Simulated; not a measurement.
The system is AsRu.

```
Ru As
1.0
     5.73150    0.00000    0.00000
     0.00000    3.34278    0.00000
     0.00000    0.00000    6.36869
Ru As
4 4
Direct
  0.00543 0.75000 0.20446
  0.99457 0.25000 0.79554
  0.50543 0.75000 0.29554
  0.49457 0.25000 0.70446
  0.80378 0.75000 0.56990
  0.19622 0.25000 0.43010
  0.30378 0.75000 0.93010
  0.69622 0.25000 0.06990
```

The cell is a database's computed one.

```yaml
Program: an electronic-structure code
Task: relaxation of cell and atoms
Functional: PBEsol
Potentials_or_basis: built-in PAW
Cutoff: "420 eV (not typed: the program's choice for these potentials)"
k_mesh: 5 × 8 × 4
Occupations: fermi-dirac, width 0.05 eV
Spin: no spin polarisation
```

At the start: volume 15.25 Å³/atom.

Problem. How do energy, volume and symmetry change on relaxing?

Solution. It ends after 7 steps and the volume is 14.89 Å³/atom (-2.4 %); space group Pnma (No. 62, to 0.05 Å).

Step by step:
```
step  energy change (eV)  largest force (eV/Å)  volume (Å³)
   1              0.0000                0.1449       122.02
   2             -0.0204                0.1952       117.57
   3             -0.0453                0.1022       119.25
   4             -0.0502                0.0712       119.26
   5             -0.0513                0.0206       119.12
   6             -0.0514                0.0011       119.12
   7             -0.0507                0.0011       119.12
```

Final structure:
```cif
data_structure
_symmetry_space_group_name_H-M 'P 1'
_symmetry_Int_Tables_number 1
_cell_length_a 5.6870
_cell_length_b 3.3051
_cell_length_c 6.3375
_cell_angle_alpha 90.000
_cell_angle_beta 90.000
_cell_angle_gamma 90.000
_cell_volume 119.12
loop_
_atom_site_label
_atom_site_type_symbol
_atom_site_fract_x
_atom_site_fract_y
_atom_site_fract_z
_atom_site_occupancy
Ru1 Ru 0.99787 0.75000 0.20264 1
Ru2 Ru 0.00213 0.25000 0.79736 1
Ru3 Ru 0.49787 0.75000 0.29736 1
Ru4 Ru 0.50213 0.25000 0.70264 1
As1 As 0.80447 0.75000 0.56820 1
As2 As 0.19553 0.25000 0.43180 1
As3 As 0.30447 0.75000 0.93180 1
As4 As 0.69553 0.25000 0.06820 1
```

Caveat: the plane-wave basis is chosen anew once the cell has moved, so the energies of steps on either side of that aren't comparable; the PAW data sets come from PBE, with cores solved anew for the run's functional, which leaves a small shift of forces and pressure.

The PBEsol cell relaxation behind this (8 atoms in its input) took 47 s on 4 threads of Arm Neoverse V2, with a peak memory of 0.71 GiB. Command: `dft run input.yaml --threads 4 --pin off --max-ram 11264MiB --backend cpu --events-out ev --progress --plain --runs-dir out`. The host was shared with other jobs. The program was a development build.
